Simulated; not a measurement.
CaC2:

```xyz
3
Lattice="1.9444 1.1226 3.9539 -1.9444 1.1226 3.9539 0.0000 -2.2452 3.9539" Properties=species:S:1:pos:R:3 pbc="T T T"
Ca    0.0000    0.0000    0.0000
C     0.0000    0.0000    5.3032
C     0.0000    0.0000    6.5585
```

The cell comes from a database or a generator and needn't be the stable form of this composition.

Base run:

| Item | Value |
| --- | --- |
| Program | unnamed code |
| Functional | r2SCAN |
| Potentials or basis | built-in PAW |
| Cutoff | 500 eV (not typed: the program's choice for these potentials) |
| k mesh | 5 × 5 × 5 |
| Occupations | fermi-dirac, width 0.05 eV |
| Spin | no spin polarisation |

Its results: band gap on the k mesh 3.48 eV, indirect (least direct gap 4.27 eV); pressure -1.9 GPa; largest force 0.690 eV/Å.

Problem. After a change of settings the same cell gave: band gap on the k mesh 5.21 eV, indirect (least direct gap 5.89 eV); pressure -2.2 GPa; largest force 1.064 eV/Å. Which change was it?
A. functional from r2SCAN to r2SCAN0
B. functional from r2SCAN to PBE0; cutoff from 500 eV (not typed: the program's choice for these potentials) to 420 eV (not typed: the program's choice for these potentials)
C. functional from r2SCAN to PBEsol; cutoff from 500 eV (not typed: the program's choice for these potentials) to 420 eV (not typed: the program's choice for these potentials)
D. functional from r2SCAN to HSE06; cutoff from 500 eV (not typed: the program's choice for these potentials) to 420 eV (not typed: the program's choice for these potentials)

Solution. B.

PBE0 gives the wider gap, since exact exchange removes part of the self-interaction.

Caveats: odd divisions of the mesh miss points on the zone boundary, where band edges often lie, so the gap on the mesh can be too wide; the PAW data sets come from PBE, with cores solved anew for the run's functional, which leaves a small shift of forces and pressure; the density of states is complete only up to the lowest level of the last band computed; forces of over 1 eV/Å show positions far from the minimum, so gaps and moduli don't describe the material at rest (some runs); the thresholds are loose for stress (some runs).

Timing: 6 timed runs behind this (inputs of 3 atoms) took 1.9 to 28 s of wall time each (median 12 s), on 2 threads of Arm Neoverse V1. Launch command: `dft run input.yaml --threads 2 --pin off --max-ram 5632MiB --backend cpu --events-out ev --progress --plain --runs-dir out`. The hosts were shared, so the times are rough. The program was a development build.
